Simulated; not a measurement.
Input of a run:

input.yaml

```yaml
crystal:
  lattice:
    - [1.9815661262, 1.1440577364, 6.6610334788]
    - [-1.9815661262, 1.1440577364, 6.6610334788]
    - [0.0, -2.2881154728, 6.6610334788]
  atoms:
    - { symbol: Pt, position: [0.1296666667, 0.1296666667, 0.1296666667] }
    - { symbol: Pt, position: [0.8703333333, 0.8703333333, 0.8703333333] }
    - { symbol: Te, position: [0.402, 0.402, 0.402] }
    - { symbol: Te, position: [0.598, 0.598, 0.598] }
hamiltonian:
  xc: revpbe
  pseudopotentials: { kind: paw }
kpoints:
  mp_grid: { grid: [8, 8, 8] }
  band_path:
    path:
      - [[0.0, 0.0, 0.0], [0.5, 0.0, 0.0], [0.5, 0.1863329093, -0.1863329093]]
      - [[0.8136670907, 0.5, 0.1863329093], [0.5, 0.5, 0.5], [0.0, 0.0, 0.0], [0.3431664546, 0.0, -0.3431664546]]
      - [[0.6568335454, 0.3431664546, 0.0], [0.5, 0.5, 0.0], [0.6568335454, 0.6568335454, 0.1863329093], [0.5, 0.5, 0.5]]
      - [[0.5, 0.0, 0.0], [0.8136670907, 0.3431664546, 0.3431664546]]
    npoints: 14
scf:
  occupations: { method: fermi_dirac, width: 0.05 }
  n_extra_bands: 10
output:
  forces: true
  stress: true
  eigenvalues: true
  fatbands: true
```

Potentials or basis: built-in PAW.

Launch:

```console
$ dft run input.yaml --threads 2 --pin off --max-ram 5632MiB --backend cpu --events-out ev --progress --plain --runs-dir out
```

Q: Estimate the largest force.

A: 0.442 eV/Å.

Q: Estimate the pressure.

A: 6.7 GPa.

Q: What does it give for the band gap on the k mesh?

A: None (metal or under the smearing width).

Forces in eV/Å, atoms in the order of the input:
```
Pt   0.000  0.000  0.103
Pt   0.000  0.000 -0.103
Te   0.000  0.000 -0.442
Te   0.000  0.000  0.442
```

Caveat: spin-orbit coupling is left out, which moves the levels of the heavy elements; the PAW data sets come from PBE, with cores solved anew for the run's functional, which leaves a small shift of forces and pressure.

Run time: the revPBE band structure behind this (4 atoms in its input) took 14 s on 2 threads of Intel Xeon Platinum 8259CL (Skylake/Cascade Lake), with a peak memory of 0.58 GiB. The host was shared, so the time is rough. The program was a development build.
